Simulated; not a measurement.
# Orbital-resolved density of states of LiHPd

```
CELL_PARAMETERS angstrom
2.77947 0.00000 0.00000
0.00000 2.77947 0.00000
0.00000 0.00000 3.90432
ATOMIC_POSITIONS crystal
Li 0.50000 0.50000 0.50000
H 0.50000 0.50000 0.00000
Pd 0.00000 0.00000 0.00000
```

Atom numbers follow the list: Li1, H2, Pd3.

The cell is the one relaxed in the Materials Project (mp-1018133), not relaxed further here; entries there can be hypothetical.

Spin polarisation is left out, and whether a magnetic state lies lower isn't shown here.

Computed with an electronic-structure code, DFT, LDA, all-electron LAPW, scalar-relativistic.

Settings: a Γ-centred 15×15×11 k mesh, Fermi–Dirac smearing of 0.03 eV, basis error target 1 meV/atom, no spin polarisation.

States per eV for one atom of each kind, in 0.4 eV bins named by their centres, from the Fermi level, projected on a minimal set of Löwdin-orthogonalised atomic shells; orbitals are real harmonics on the Cartesian axes, equal curves share a column, and empty bins are left out, as is all above 5.2 eV, near the top of the computed bands.

Pd3 4d:

```
# E all dz2 dxz=dyz dx2-y2 dxy
-9.1 0.04 0.04 0.00 0.00 0.00
-8.7 0.05 0.05 0.00 0.00 0.00
-8.3 0.06 0.05 0.00 0.00 0.01
-7.9 0.33 0.05 0.00 0.00 0.28
-7.5 0.47 0.05 0.00 0.01 0.41
-7.1 0.34 0.04 0.00 0.01 0.29
-6.7 0.16 0.02 0.00 0.02 0.13
-6.3 0.09 0.01 0.00 0.02 0.06
-5.9 0.04 0.01 0.00 0.01 0.03
-5.5 0.01 0.00 0.00 0.00 0.00
-5.1 0.02 0.00 0.00 0.02 0.00
-4.7 0.85 0.02 0.01 0.80 0.01
-4.3 2.84 0.17 0.61 1.40 0.04
-3.9 3.50 0.62 1.09 0.65 0.05
-3.5 2.44 0.69 0.70 0.34 0.02
-3.1 2.23 0.86 0.45 0.31 0.15
-2.7 3.63 0.92 0.60 0.25 1.26
-2.3 3.66 0.75 0.89 0.31 0.83
-1.9 2.19 0.29 0.49 0.24 0.68
-1.5 0.36 0.03 0.01 0.17 0.14
-1.1 0.27 0.01 0.01 0.15 0.09
-0.7 0.16 0.01 0.01 0.07 0.06
-0.3 0.09 0.01 0.01 0.00 0.05
0.1 0.08 0.02 0.01 0.01 0.03
0.5 0.08 0.02 0.01 0.01 0.03
0.9 0.11 0.04 0.01 0.03 0.02
1.3 0.12 0.04 0.01 0.04 0.02
1.7 0.10 0.03 0.01 0.03 0.02
2.1 0.07 0.02 0.01 0.02 0.02
2.5 0.05 0.02 0.00 0.01 0.02
2.9 0.04 0.01 0.00 0.01 0.02
3.3 0.03 0.01 0.00 0.01 0.01
3.7 0.02 0.00 0.00 0.01 0.01
4.1 0.01 0.00 0.00 0.01 0.00
4.5 0.04 0.01 0.00 0.01 0.02
4.9 0.08 0.01 0.00 0.01 0.06
```

Li1 2s:

```
# E all
-9.1 0.06
-8.7 0.06
-8.3 0.07
-7.9 0.07
-7.5 0.09
-7.1 0.07
-6.7 0.04
-6.3 0.03
-5.9 0.02
-4.3 0.08
-3.9 0.31
-3.5 0.16
-3.1 0.09
-2.7 0.10
-2.3 0.09
-1.9 0.07
-1.5 0.07
-1.1 0.08
-0.7 0.11
-0.3 0.15
0.1 0.17
0.5 0.17
0.9 0.17
1.3 0.17
1.7 0.14
2.1 0.11
2.5 0.09
2.9 0.07
3.3 0.04
3.7 0.02
4.1 0.01
4.5 0.04
4.9 0.10
```

H2 1s:

```
# E all
-9.1 0.14
-8.7 0.18
-8.3 0.21
-7.9 0.38
-7.5 0.60
-7.1 0.51
-6.7 0.30
-6.3 0.22
-5.9 0.17
-5.5 0.04
-4.7 0.02
-4.3 0.07
-3.9 0.01
-3.1 0.01
-2.7 0.07
-2.3 0.09
-1.9 0.11
-1.5 0.07
-1.1 0.07
-0.7 0.06
-0.3 0.06
0.1 0.06
0.5 0.06
0.9 0.06
1.3 0.08
1.7 0.08
2.1 0.08
2.5 0.07
2.9 0.06
3.3 0.04
3.7 0.02
4.1 0.02
4.5 0.08
4.9 0.17
```

Time and hardware: the run behind this (3 atoms in its input) took 43 s of wall time on one thread (processor not recorded). The program was a development build.
